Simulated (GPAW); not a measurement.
# CaIn (Pm-3m) in GPAW: equation of state

How stiff is CaIn in PBE, and what volume does it want? The cell is scaled to several volumes.

Everything below comes from runs of GPAW 26.7.0. Logs are shortened: lines on timing, memory, paths and dates and some standing lists are left out, and cuts for length are marked. The log counts tension as positive stress, the text compression.

## 1. The structure

It takes space group Pm-3m (No. 221, cubic). Conventional cell: a = 3.843 Å, b = 3.843 Å, c = 3.843 Å, α = 90.00°, β = 90.00°, γ = 90.00°. In (site symmetry m-3m) has 8 Ca at 3.33 Å as nearest neighbours. Around Ca (site symmetry m-3m) lie 8 In at 3.33 Å.

The cell comes from a database or a generator and needn't be the stable form of this composition.

## 2. Equation of state, PBE

run.py reads:

```python
from ase.eos import EquationOfState
from ase.io import Trajectory, read
from ase.units import GPa
from gpaw import GPAW, PW

atoms = read('CaIn.xyz')

traj = Trajectory('eos.traj', 'w')
volumes, energies = [], []
for x in [0.94, 0.96, 0.98, 1.0, 1.02, 1.04, 1.06]:
    a = atoms.copy()
    a.set_cell(atoms.cell * x**(1 / 3), scale_atoms=True)
    calc = GPAW(mode=PW(600),
                xc='PBE',
                kpts={'size': (7, 7, 7), 'gamma': True},
                occupations={'name': 'fermi-dirac', 'width': 0.05},
                nbands=21,
                convergence={'density': 1e-05, 'energy': 1e-05},
                maxiter=150,
                txt=f'eos-{x:.2f}.txt')
    a.calc = calc
    energies.append(a.get_potential_energy(force_consistent=True))
    volumes.append(a.get_volume())
    p = -a.get_stress()[:3].mean() / GPa
    calc.write(f'eos-{x:.2f}.gpw')
    traj.write(a)
    print(f'{x:.2f} {volumes[-1]:10.4f} A^3 {energies[-1]:14.6f} eV {p:9.3f} GPa', flush=True)

v0, e0, B = EquationOfState(volumes, energies, eos='birchmurnaghan').fit()
print(f'V0 = {v0:.4f} A^3, E0 = {e0:.6f} eV, B0 = {B / GPa:.2f} GPa')
```

CaIn.xyz reads:

```xyz
2
Lattice="3.8433653200 0.0000000000 0.0000000000 0.0000000000 3.8433653200 0.0000000000 0.0000000000 0.0000000000 3.8433653200" Properties=species:S:1:pos:R:3 pbc="T T T"
In     1.9216826600      1.9216826600      1.9216826600
Ca     0.0000000000      0.0000000000      0.0000000000
```

Potentials or basis: GPAW PAW data sets (gpaw-data 1.2.1), pw.

On the command line:

```bash
$ OMP_NUM_THREADS=1 python run.py
```

The log of the run:

```text
__  _  _
 | _ |_)|_||  |
 |__||  | ||/\| - 26.7.0

Input parameters:
  mode=PW(ecut=600.0),
  convergence={'density': 1e-05, 'energy': 1e-05},
  kpts=MonkhorstPack(size=(7, 7, 7), gamma=True),
  maxiter=150,
  nbands=21,
  occupations=Occupations(name='fermi-dirac', width=0.05),
  xc=XC(name='PBE')

Diagonalizing LCAO Hamiltonian
Converting LCAO to pw mode
   .--------.
  /|        |
 * |        |
 | |        |
 | |  In    |
 | .--------.
 |/        /
 Ca-------*

Atoms  # Å, Bohr magnetons
|   | symbol |        x |        y |        z |    initial magnetic moments |
|---|--------|----------|----------|----------|-----------------------------|
| 0 |     In | 1.882454 | 1.882454 | 1.882454 | ( 0.0000,  0.0000,  0.0000) |
| 1 |     Ca | 0.000000 | 0.000000 | 0.000000 | ( 0.0000,  0.0000,  0.0000) |

Unit cell  # Å
| periodic |        x |        y |        z |  lengths |    angles |
|----------|----------|----------|----------|----------|-----------|
|      yes | 3.764907 | 0.000000 | 0.000000 | 3.764907 | 90.000000 |
|      yes | 0.000000 | 3.764907 | 0.000000 | 3.764907 | 90.000000 |
|      yes | 0.000000 | 0.000000 | 3.764907 | 3.764907 | 90.000000 |

Number of symmetries: 48
Symmetry operations  # r_c * U_cc + t_c -> r_c
|    | kind |            matrix            |
|----|------|------------------------------|
|  0 |  E   |  1, 0, 0,  0, 1, 0,  0, 0, 1 |
|  1 |  σ   |  1, 0, 0,  0, 1, 0,  0, 0,-1 |
|  2 |  σ   |  1, 0, 0,  0, 0, 1,  0, 1, 0 |
|  3 |  C4  |  1, 0, 0,  0, 0, 1,  0,-1, 0 |
|  4 |  C4  |  1, 0, 0,  0, 0,-1,  0, 1, 0 |
|  5 |  σ   |  1, 0, 0,  0, 0,-1,  0,-1, 0 |
|  6 |  σ   |  1, 0, 0,  0,-1, 0,  0, 0, 1 |
|  7 |  C2  |  1, 0, 0,  0,-1, 0,  0, 0,-1 |
|  8 |  σ   |  0, 1, 0,  1, 0, 0,  0, 0, 1 |
|  9 |  C2  |  0, 1, 0,  1, 0, 0,  0, 0,-1 |
| 10 |  C3  |  0, 1, 0,  0, 0, 1,  1, 0, 0 |
| 11 |  S6  |  0, 1, 0,  0, 0, 1, -1, 0, 0 |
| 12 |  S6  |  0, 1, 0,  0, 0,-1,  1, 0, 0 |
| 13 |  C3  |  0, 1, 0,  0, 0,-1, -1, 0, 0 |
| 14 |  C4  |  0, 1, 0, -1, 0, 0,  0, 0, 1 |
| 15 |  S4  |  0, 1, 0, -1, 0, 0,  0, 0,-1 |
| 16 |  C3  |  0, 0, 1,  1, 0, 0,  0, 1, 0 |
| 17 |  S6  |  0, 0, 1,  1, 0, 0,  0,-1, 0 |
| 18 |  σ   |  0, 0, 1,  0, 1, 0,  1, 0, 0 |
| 19 |  C4  |  0, 0, 1,  0, 1, 0, -1, 0, 0 |
| 20 |  C2  |  0, 0, 1,  0,-1, 0,  1, 0, 0 |
| 21 |  S4  |  0, 0, 1,  0,-1, 0, -1, 0, 0 |
| 22 |  S6  |  0, 0, 1, -1, 0, 0,  0, 1, 0 |
| 23 |  C3  |  0, 0, 1, -1, 0, 0,  0,-1, 0 |
| 24 |  S6  |  0, 0,-1,  1, 0, 0,  0, 1, 0 |
| 25 |  C3  |  0, 0,-1,  1, 0, 0,  0,-1, 0 |
| 26 |  C4  |  0, 0,-1,  0, 1, 0,  1, 0, 0 |
| 27 |  σ   |  0, 0,-1,  0, 1, 0, -1, 0, 0 |
| 28 |  S4  |  0, 0,-1,  0,-1, 0,  1, 0, 0 |
| 29 |  C2  |  0, 0,-1,  0,-1, 0, -1, 0, 0 |
| 30 |  C3  |  0, 0,-1, -1, 0, 0,  0, 1, 0 |
| 31 |  S6  |  0, 0,-1, -1, 0, 0,  0,-1, 0 |
| 32 |  C4  |  0,-1, 0,  1, 0, 0,  0, 0, 1 |
| 33 |  S4  |  0,-1, 0,  1, 0, 0,  0, 0,-1 |
| 34 |  S6  |  0,-1, 0,  0, 0, 1,  1, 0, 0 |
| 35 |  C3  |  0,-1, 0,  0, 0, 1, -1, 0, 0 |
| 36 |  C3  |  0,-1, 0,  0, 0,-1,  1, 0, 0 |
| 37 |  S6  |  0,-1, 0,  0, 0,-1, -1, 0, 0 |
| 38 |  σ   |  0,-1, 0, -1, 0, 0,  0, 0, 1 |
| 39 |  C2  |  0,-1, 0, -1, 0, 0,  0, 0,-1 |
| 40 |  σ   | -1, 0, 0,  0, 1, 0,  0, 0, 1 |
| 41 |  C2  | -1, 0, 0,  0, 1, 0,  0, 0,-1 |
| 42 |  C2  | -1, 0, 0,  0, 0, 1,  0, 1, 0 |
| 43 |  S4  | -1, 0, 0,  0, 0, 1,  0,-1, 0 |
| 44 |  S4  | -1, 0, 0,  0, 0,-1,  0, 1, 0 |
| 45 |  C2  | -1, 0, 0,  0, 0,-1,  0,-1, 0 |
| 46 |  C2  | -1, 0, 0,  0,-1, 0,  0, 0, 1 |
| 47 |  i   | -1, 0, 0,  0,-1, 0,  0, 0,-1 |

BZ-sampling:
  Number of BZ points: 343
  Number of IBZ points: 20

  Monkhorst-Pack size: [7, 7, 7]
  Monkhorst-Pack shift: [0, 0, 0]

K-points  # in reciprocal-cell coordinates
|     |                                coordinates |     weight |
|-----|--------------------------------------------|------------|
|   0 | (  0.00000000,   0.00000000,   0.00000000) | 0.00291545 |
|   1 | (  0.14285714,   0.00000000,   0.00000000) | 0.01749271 |
|   2 | (  0.14285714,   0.14285714,   0.00000000) | 0.03498542 |
|   3 | (  0.14285714,   0.14285714,   0.14285714) | 0.02332362 |
|   4 | (  0.28571429,   0.00000000,   0.00000000) | 0.01749271 |
|   5 | (  0.28571429,   0.14285714,   0.00000000) | 0.06997085 |
|   6 | (  0.28571429,   0.14285714,   0.14285714) | 0.06997085 |
|   7 | (  0.28571429,   0.28571429,   0.00000000) | 0.03498542 |
|   8 | (  0.28571429,   0.28571429,   0.14285714) | 0.06997085 |
|   9 | (  0.28571429,   0.28571429,   0.28571429) | 0.02332362 |
| ... |                                            |            |
|  19 | (  0.42857143,   0.42857143,   0.42857143) | 0.02332362 |

Plane wave coefficients: 1806
Cutoff: 600.0 eV

Spin-components: 1 (collinear spins)
Bands:           21
Projectors:      11
Spin-degeneracy: 2
Datatype:        complex128

Parallelization:
  kpt:    1
  domain: 1
  band:   1

Density:
  Valence electrons: 23.0
  Components: 1
  Grid points: [24 24 24]
  Charge: 0.0  # |e|

Potential:
  Grid points: [24 24 24]

species:
  In:
    name:    Indium
    Z:       49.0
    valence: 13
    core:    36
    charge:  0.0  # [|e|]
    compensation charges:
      type: gauss
      rc: 0.36  # [Å]
      lmax: 2
    cutoffs:
      filter: 2.09  # [Å]
      core: 2.48  # [Å]
    projectors
    | kind |    occ | energy [eV] | rcut [Å] |
    |------|--------|-------------|----------|
    |   5s |  2.000 |      -8.203 |    1.185 |
    |   5p |  1.000 |      -2.521 |    1.244 |
    |   4d | 10.000 |     -18.629 |    1.148 |
    |    s |        |      19.008 |    1.185 |
    |    p |        |      24.691 |    1.244 |
    |    d |        |       8.583 |    1.148 |

    Using partial waves for In as LCAO basis

  Ca:
    name:    Calcium
    Z:       20.0
    valence: 10
    core:    10
    charge:  0.0  # [|e|]
    compensation charges:
      type: gauss
      rc: 0.37  # [Å]
      lmax: 2
    cutoffs:
      filter: 2.10  # [Å]
      core: 1.17  # [Å]
    projectors
    | kind |    occ | energy [eV] | rcut [Å] |
    |------|--------|-------------|----------|
    |   3s |  2.000 |     -47.086 |    1.175 |
    |   4s |  2.000 |      -3.766 |    1.175 |
    |   3p |  6.000 |     -28.008 |    1.154 |
    |    p |        |      -0.797 |    1.154 |
    |    d |        |       0.000 |    0.937 |

    Using partial waves for Ca as LCAO basis

Reference energy: -178486.288892  # eV

eigensolver:
  PPCG
  Converge bands: occupied
  niter=2

density mixing:
  MSR1-Mixer
  Pratt-step length: 0.05
  Maximum mixing coefficient: 0.75
  Old densities: 10
  SVD Regularization: 0.005
  Good broyden scale: 1.0
  Trust region scale: 1.0
  Backstep threshold: 4.0
  History deletion threshold: 6.0
  Fourier metric: weight=20.0, sigma=0.015

occupation numbers:
  Fermi-Dirac:
    width: 0.0500  # eV

poisson solver:
  ecut: 4800.0  # eV

xc functional:
  name: PBE with 2 nearest neighbor stencil

convergence criteria:
- Maximum integral of absolute [dens]ity change: 1e-05 electrons / valence electron
- Maximum [total energy] change in last 3 cyles: 1e-05 eV / valence electron
- Maximum integral of absolute [eigenst]ate change: 4e-08 eV^2 / valence electron
maximum number of iterations: 150

SCF iterations
|iter     | |      energy | eigst |  dens |
|---------|-|-------------|-------|-------|
|iter:   1| |   -5.770170 | +0.16 |       |
|iter:   2| |   -5.824530 | -1.58 | -1.49 |
|iter:   3| |   -5.812757 | -2.06 | -1.52 |
|iter:   4| |   -5.769913 | -3.34 | -1.79 |
|iter:   5| |   -5.765493 | -3.48 | -2.03 |
|iter:   6| |   -5.765735 | -4.79 | -2.71 |
|iter:   7| |   -5.765734 | -6.05 | -3.40 |
|iter:   8| |   -5.765735c| -7.44c| -4.13 |
|iter:   9| |   -5.765735c| -7.56c| -4.76 |
|iter:  10| |   -5.765735c| -8.52c| -5.45c|

Converged in 10 steps
Energy contributions relative to reference atoms: (reference = -178486.288892)

Energy contributions:
  Kinetic:          12.921040
  Coulomb:          -8.362989
  Zero:             -0.343917
  External:          0.000000
  Xc:               -9.973943
  Entropy:          -0.011850
  Spinorbit:         0.000000
  ----------------------------
  Free energy:      -5.771659
  Extrapolated:     -5.765735

dipole moment: (-12.424920, -12.424920, -12.424920)  # |e|*Ang

Fermi level: 6.177
Eigenvalues  # (at kpt = [0.000, 0.000, 0.000])
| band index |      eig [eV] | occ [0-2] |
|------------|---------------|-----------|
|          0 |       -34.755 |     2.000 |
|        ... |               |           |
|          2 |       -15.774 |     2.000 |
|          3 |       -15.774 |     2.000 |
|          4 |        -7.891 |     2.000 |
|          5 |        -7.891 |     2.000 |
|          6 |        -7.787 |     2.000 |
|          7 |        -7.787 |     2.000 |
[... 8 lines left out ...]
|         16 |        10.659 |     0.000 |
|         17 |        10.659 |     0.000 |
|        ... |               |           |
|         20 |        16.020 |     0.000 |

No gap
No difference between direct/indirect transitions

Stress tensor  # eV/Ang^3
|         x |         y |         z |
|-----------|-----------|-----------|
| -0.019477 |  0.000000 |  0.000000 |
|  0.000000 | -0.019477 |  0.000000 |
|  0.000000 |  0.000000 | -0.019477 |

# Writing to eos-0.94.gpw (mode='')
```

It took 1.8 min on 1 thread of Arm Neoverse V1, shared host; peak memory 0.29 GiB.

Results:

```
Equilibrium volume                      : 28.81 Å³/atom
Bulk modulus                            : 35 GPa
Pressure derivative of the bulk modulus : 4.3
```

Energy against volume, from the lowest point:
```tsv
volume (Å³/atom)	energy (meV/atom)
26.683	19.57
27.251	10.08
27.818	3.87
28.386	0.61
28.954	0.00
29.521	1.80
30.089	5.74
```
